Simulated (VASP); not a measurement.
Write the native input for VASP 6.6.1 that does the following.

- Task: single point
- Functional: PBE
- Potentials or basis: VASP PAW PBE potentials, release 64 (Ti_sv, B)
- Cutoff: 520 eV
- k mesh: 20 × 20 × 20
- Occupations: gaussian, width 0.15 eV
- Spin: no spin polarisation
- Dipole correction: no
- Further INCAR settings: ALGO = Normal; EDIFF = 1e-06; NBANDS = 14

The structure of TiB lies in POSCAR:

```
TiB
1.0
    0.0000000000      2.0379700000      2.0379700000
    2.0379700000      0.0000000000      2.0379700000
    2.0379700000      2.0379700000      0.0000000000
Ti B
1 1
Direct
    0.7500000000      0.7500000000      0.7500000000
    0.0000000000      0.0000000000      0.0000000000
```

The cell isn't the ideal one: strain -0.030 along x and y, -0.030 along z, atoms carried along.

One way to write it, as run:

INCAR

```
PREC     = Accurate       # precision mode
ENCUT    = 520            # plane-wave cutoff, eV
EDIFF    = 1E-6           # SCF threshold, eV
ISMEAR   = 0              # smearing method
SIGMA    = 0.15           # smearing width, eV
LREAL    = F              # projectors in reciprocal space
LASPH    = T              # aspherical terms in the spheres
NELM     = 60             # most SCF steps
ALGO     = Normal         # electronic algorithm
ISIF     = 2              # what is computed and relaxed
LWAVE    = F              # write WAVECAR
LCHARG   = F              # write CHGCAR
GGA      = PE             # functional
NBANDS   = 14             # bands
```

KPOINTS

```
regular mesh
0
Gamma
  20 20 20
```

Potentials or basis: VASP PAW PBE potentials, release 64 (Ti_sv, B).

Launch:

```sh
$ cat potpaw_PBE.64/Ti_sv/POTCAR potpaw_PBE.64/B/POTCAR > POTCAR
$ mpirun -np 1 vasp_std > vasp.out
```

It gave:

- Pressure: 164.1 GPa
- Band gap on the k mesh: none (metal or under the smearing width)

Caveat: the cell as given lies far from equilibrium; so large a pressure means that the cell lies far from this level's equilibrium, or that cutoff or potentials fall short.

Wall time 43 s on 1 thread of AMD EPYC 9R45 (Zen 5), on a shared host, peak memory 0.15 GiB.
